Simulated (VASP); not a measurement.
# CuCl (Nantokite) (F-43m) in VASP: a series of runs, part 3 of 3

VASP 6.6.1. The steps go on from the part before.

## (5) Band structure, PBE-EpsX

POSCAR

```
CuCl                                    
1.0
    0.0000000000      2.6497729765      2.6497729765
    2.6497729765      0.0000000000      2.6497729765
    2.6497729765      2.6497729765      0.0000000000
  Cu              Cl            
     1     1
Direct
     0.0000000000000000    0.0000000000000000    0.0000000000000000
     0.2500000000000000    0.2500000000000000    0.2500000000000000
```

INCAR.step1

```
  ALGO = Normal
  EDIFF = 1E-8
  ENCUT = 520
  GGA = PE
  ISIF = 2
  ISMEAR = 0
  KPAR = 4
  LASPH = True
  LCHARG = False
  LEPSILON = True
  LMAXMIX = 4
  LREAL = False
  LWAVE = False
  NELM = 80
  PREC = Accurate
  SIGMA = 0.03
```

KPOINTS.step1

```
Automatic mesh
0
G
  10 10 10
  0 0 0
```

INCAR.step2

```
  ALGO = Normal
  EDIFF = 1E-5
  ENCUT = 520
  GGA = PE
  ISIF = 2
  ISMEAR = 0
  KPAR = 4
  LASPH = True
  LCHARG = False
  LMAXMIX = 4
  LREAL = False
  LWAVE = True
  NELM = 80
  PREC = Accurate
  SIGMA = 0.03
```

KPOINTS.step2

```
k-points
0
Gamma
  6 6 6
```

INCAR.step3

```
  AEXX = 0.1874
  ALGO = Normal
  EDIFF = 1E-6
  ENCUT = 520
  GGA = PE
  HFRCUT = -1
  ISIF = 2
  ISMEAR = 0
  ISTART = 1
  KPAR = 4
  LASPH = True
  LCHARG = False
  LHFCALC = True
  LMAXMIX = 4
  LREAL = False
  LWAVE = False
  NELM = 80
  PREC = Accurate
  PRECFOCK = Fast
  SIGMA = 0.03
```

KPOINTS.step3

```
k-points
0
Gamma
  6 6 6
```

KPOINTS_OPT

```
explicit points
6
Reciprocal
 0.0000000000  0.0000000000  0.0000000000 1
 0.3750000000  0.3750000000  0.7500000000 1
 0.5000000000  0.5000000000  0.5000000000 1
 0.6250000000  0.2500000000  0.6250000000 1
 0.5000000000  0.2500000000  0.7500000000 1
 0.5000000000  0.0000000000  0.5000000000 1
```

Potentials or basis: VASP PAW PBE potentials, release 64 (Cu, Cl).

The run is started by

```
> cat potpaw_PBE.64/Cu/POTCAR potpaw_PBE.64/Cl/POTCAR > POTCAR
> cp INCAR.step1 INCAR
> cp KPOINTS.step1 KPOINTS
> mpirun -np 4 vasp_std > vasp.out
> cp INCAR.step2 INCAR
> cp KPOINTS.step2 KPOINTS
> mpirun -np 4 vasp_std > vasp.out
> cp INCAR.step3 INCAR
> cp KPOINTS.step3 KPOINTS
> mpirun -np 4 vasp_std > vasp.out
```

OUTCAR:

```text
AEXX = 0.1874
   EDIFF = 1E-6
   ENCUT = 520
   GGA = PE
   ISIF = 2
   ISMEAR = 0
   ISTART = 1
   LASPH = True
   LHFCALC = True
   LREAL = False
   NELM = 80
   PREC = Accurate
   PRECFOCK = Fast

 ion  position               nearest neighbor table
   1  0.000  0.000  0.000-   2 2.29   2 2.29   2 2.29   2 2.29
   2  0.250  0.250  0.250-   1 2.29   1 2.29   1 2.29   1 2.29

  LATTYP: Found a face centered cubic cell.
 ALAT       =     5.2995459530

  Lattice vectors:

[... 440 lines left out ...]

------------------------ aborting loop because EDIFF is reached ----------------------------------------

  FORCE on cell =-STRESS in cart. coord.  units (eV):
  Direction    XX          YY          ZZ          XY          YZ          ZX
  --------------------------------------------------------------------------------------
  -------------------------------------------------------------------------------------
  Total        0.9681343      0.9681343      0.9681343      0.0000000      0.0000000      0.0000000
  in kB       41.6859950     41.6859950     41.6859950      0.0000000      0.0000000      0.0000000
  external PRESSURE =      41.6859950 kB  Pullay stress =       0.0000000 kB

 VOLUME and BASIS-vectors are now :
 -----------------------------------------------------------------------------
  energy-cutoff  :      520.00
  volume of cell :       37.21
      direct lattice vectors                 reciprocal lattice vectors
     0.000000000  2.649772976  2.649772976    -0.188695411  0.188695411  0.188695411
     2.649772976  0.000000000  2.649772976     0.188695411 -0.188695411  0.188695411
     2.649772976  2.649772976  0.000000000     0.188695411  0.188695411 -0.188695411

 POSITION                                       TOTAL-FORCE (eV/Angst)
 -----------------------------------------------------------------------------------
      0.00000      0.00000      0.00000         0.000000     -0.000000      0.000000
      1.32489      1.32489      1.32489        -0.000000      0.000000     -0.000000
 -----------------------------------------------------------------------------------
    total drift:                                0.000238      0.000243      0.000171

  FREE ENERGIE OF THE ION-ELECTRON SYSTEM (eV)
  ---------------------------------------------------
  free  energy   TOTEN  =        -7.5984703558 eV

  energy  without entropy=       -7.5984703558  energy(sigma->0) =       -7.59847036
```

OUTCAR.step2:

```text
EDIFF = 1E-5
   ENCUT = 520
   GGA = PE
   ISIF = 2
   ISMEAR = 0
[... 467 lines left out ...]
 -----------------------------------------------------------------------------------
      0.00000      0.00000      0.00000         0.000000      0.000000      0.000000
      1.32489      1.32489      1.32489        -0.000000     -0.000000     -0.000000
 -----------------------------------------------------------------------------------
    total drift:                                0.000000      0.000000      0.000000

  FREE ENERGIE OF THE ION-ELECTRON SYSTEM (eV)
  ---------------------------------------------------
  free  energy   TOTEN  =        -6.3069500707 eV

  energy  without entropy=       -6.3069500707  energy(sigma->0) =       -6.30695007
```

Wall time 4.8 min (4 MPI ranks of AMD EPYC 9R45 (Zen 5), shared host); peak memory 0.31 GiB.

What came out:

| Property | Result |
| --- | --- |
| Free energy | -7.5985 eV |
| Pressure | 4.2 GPa |
| Band gap on the k mesh | 2.51 eV, direct |
| Band gap along the path | 2.51 eV, direct |

Caveat: the PAW data sets were made with another functional, which shifts forces and pressure a little.

## (6) Summary

```tsv
level	screening parameter	exchange at q = 0	share of exact exchange	gap on the mesh (eV)	pressure (GPa)
PBE	-	-	-	0.67	4.2
HSE06	0.2 1/A	-	-	2.44	4.4
PBE0	-	truncated	-	3.14	4.3
PBE-EpsX	-	truncated	0.1874	2.51	4.2
```

Alike in all rows: task band structure; potentials or basis VASP PAW PBE potentials, release 64 (Cu, Cl); no spin polarisation; cell as given; k mesh 6 × 6 × 6; cutoff (eV) 520; smearing gaussian 0.03 eV.

On the cell as given the gap runs from 0.67 eV (PBE) to 3.14 eV (PBE0).

Caveats: the PAW data sets were made with another functional, which shifts forces and pressure a little (some runs).

Absolute energies hang on the potentials; compare differences alone.

## (7) Against experiment

Step 2. Measured gap of CuCl: 3.399 eV (direct; 4.2 K; a printed reference work, data compilation). This calculation gives 0.67 eV (-2.73 eV). So large a miss can be the level of theory's own, or it may mean another phase, state or a wrong row. The value is that of PBE, without temperature or zero-point motion. Semilocal functionals fall short of measured gaps as a rule.

Step 3. A measured gap of CuCl is 3.399 eV (direct; 4.2 K; a printed reference work, data compilation); the calculated 2.44 eV misses it by -0.96 eV. The value is that of HSE06, without temperature or zero-point motion.

Step 4. Against the measured gap of CuCl, 3.399 eV (direct; 4.2 K; a printed reference work, data compilation), the calculated 3.14 eV is off by -0.26 eV. The value is that of PBE0, without temperature or zero-point motion.

Step 5. Against the measured gap of CuCl, 3.399 eV (direct; 4.2 K; a printed reference work, data compilation), the calculated 2.51 eV is off by -0.89 eV. The value is that of PBE-EpsX, without temperature or zero-point motion.
